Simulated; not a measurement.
**CrB2: single point with PBEsol**

The system is CrB2.

```
Cr B
1.0
     2.97000    0.00000    0.00000
    -1.48500    2.57210    0.00000
     0.00000    0.00000    3.07000
Cr B
1 2
Cartesian
  0.0000 0.0000 0.0000
  1.4850 0.8574 1.5350
  0.0000 1.7147 1.5350
```

| Quantity | Value |
| --- | --- |
| Program | unnamed code |
| Task | single point |
| Functional | PBEsol |
| Potentials or basis | built-in PAW |
| Cutoff | 420 eV (not typed: the program's choice for these potentials) |
| k mesh | 10 × 10 × 9 |
| Occupations | fermi-dirac, width 0.05 eV |
| Spin | collinear spin, ferromagnetic start |
| Starting moments | [3.0, 0.0, 0.0] μB |

The pressure is -11.3 GPa, the band gap on the k mesh is none (metal or under the smearing width) and the net moment is 1.15 μB per cell. The absolute moment is 1.22 μB per cell and the site moments are Cr +1.08; B -0.01 μB.

Stress tensor (GPa, compression positive):
```
 -9.73   0.00   0.00
  0.00  -9.73   0.00
  0.00   0.00 -14.49
```

Levels at points of the mesh, in eV from the Fermi level:
Spin up:
```tsv
k point	band 7	band 8	band 9	band 10	band 11	band 12	band 13	band 14	band 15	band 16
(0.00, 0.00, 0.00)	-3.85	-3.70	-2.80	-0.45	-0.45	2.10	2.10	5.21	5.21	7.24
(0.00, -0.50, 0.00)	-4.10	-4.07	-3.78	-0.83	-0.01	0.48	3.37	5.70	7.23	7.35
```
Spin down:
```csv
k point,band 7,band 8,band 9,band 10,band 11,band 12
"(0.00, 0.00, 0.00)",-3.44,-2.76,-2.59,0.37,0.37,2.71
"(0.00, -0.50, 0.00)",-4.05,-3.71,-2.91,-0.04,1.07,1.83
```

Wall time 4.5 s on 2 threads of Intel(R) Xeon(R) Platinum 8488C (Sapphire Rapids) (shared host), peak memory 0.37 GiB.

Caveat: a cell with one magnetic atom can't hold antiferromagnetic order, which such compounds often take; the PAW data sets come from PBE, with cores solved anew for the run's functional, which leaves a small shift of forces and pressure.
